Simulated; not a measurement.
MgTl: what relativity and spin–orbit coupling change

```xyz
2
Lattice="3.6378 0.0000 0.0000 0.0000 3.6378 0.0000 0.0000 0.0000 3.6378" Properties=species:S:1:pos:R:3 pbc="T T T"
Mg    0.0000    0.0000    0.0000
Tl    1.8189    1.8189    1.8189
```

Atom numbers follow the list: Mg1, Tl2.

Structure from Materials Project entry mp-11498 (possibly hypothetical), not relaxed further.

One fixed cell is solved with PBE by all-electron LAPW under different relativistic treatments. Pressure is positive in compression.

Settings: a Γ-centred 11×11×11 k mesh, Fermi–Dirac smearing of 0.08 eV, basis error target 1 meV/atom, no spin polarisation.

```
                 setting  P (GPa)  lowest level at Γ above −25 eV, from the valence-band top or, without a gap, the Fermi level (eV)
     scalar-relativistic     1.75                                                                                             -11.79
        non-relativistic     4.20                                                                                             -14.53
with spin–orbit coupling     1.07                                                                                             -12.78
```

Time and hardware: 3 timed runs behind this (inputs of 2 atoms) took 7.4 to 59 s of wall time each, on one thread of Intel Xeon 6975P-C (Granite Rapids), where recorded. Launch command: `dft run input.yaml --threads 1 --pin off --max-ram 2048MiB --backend cpu --events-out ev --progress --plain --runs-dir out`. Some hosts were shared, so the times are rough. The program was a development build.
